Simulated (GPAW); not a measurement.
The system is SnP.

```
CELL_PARAMETERS angstrom
0.00000 2.77934 2.77934
2.77934 0.00000 2.77934
2.77934 2.77934 0.00000
ATOMIC_POSITIONS crystal
Sn 0.50000 0.50000 0.50000
P 0.00000 0.00000 0.00000
```

The cell comes from a database or a generator and needn't be the stable form of this composition.

Base run:

* Program: GPAW 26.7.0
* Functional: PBE
* Potentials or basis: GPAW PAW data sets (gpaw-data 1.2.1)
* Cutoff: 600 eV
* Basis: pw
* k mesh: 8 × 8 × 8
* Occupations: fermi-dirac, width 0.05 eV
* Spin: no spin polarisation

Its results: band gap on the k mesh none (metal or under the smearing width); pressure 1.1 GPa.

Q: The run is repeated on the same cell with these changes: functional from PBE to OLYP; potentials or basis from GPAW PAW data sets (gpaw-data 1.2.1) to PAW data sets generated in the run's folder for this functional. What comes out?

A: Band gap on the k mesh none (metal or under the smearing width); pressure 0.4 GPa.

Cost: of two timed runs behind this (inputs of 2 atoms), the shorter took 8.4 s of wall time and the longer 20 s, on one thread of AMD EPYC 9R45 (Zen 5) or Arm Neoverse V1. For example: PBE single point, 8.4 s. The hosts were shared with other jobs.
